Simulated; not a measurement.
The calculation used DFT PBE, scalar-relativistic, plane waves, PAW. All cells share a 420 eV cutoff and Γ-centred k meshes spaced at most 0.3 Å⁻¹ (0.19 for metals, 2π included).

Temperature and zero-point effects are left out. The comparison covers the computed candidates alone. The k mesh leaves about 4 meV/atom of noise in metals. No run is spin-polarised.

4 distinct structures were compared, and only named types are asked about.

Question: Which is lower for VH₂, the anatase or the rutile structure, and by how much?

Answer: The rutile structure, by 61 meV/atom. It takes 7.2 Å³/atom against 8.3.

Question: Which is lower for VH₂, the rutile or the fluorite structure, and by how much?

Answer: The fluorite structure, by 243 meV/atom. It takes 6.2 Å³/atom against 7.2.

Question: Which is lower for VH₂, the anatase or the fluorite structure, and by how much?

Answer: The fluorite structure, by 304 meV/atom. It takes 6.2 Å³/atom against 8.3.

Time and hardware: 9 of the runs behind this took 1.7 to 66 s of wall time each (median 9.1 s), on 1 to 4 threads of various AMD EPYC, Arm Neoverse and Intel Xeon processors (where recorded). Some hosts were shared with other jobs. The program was a development build.
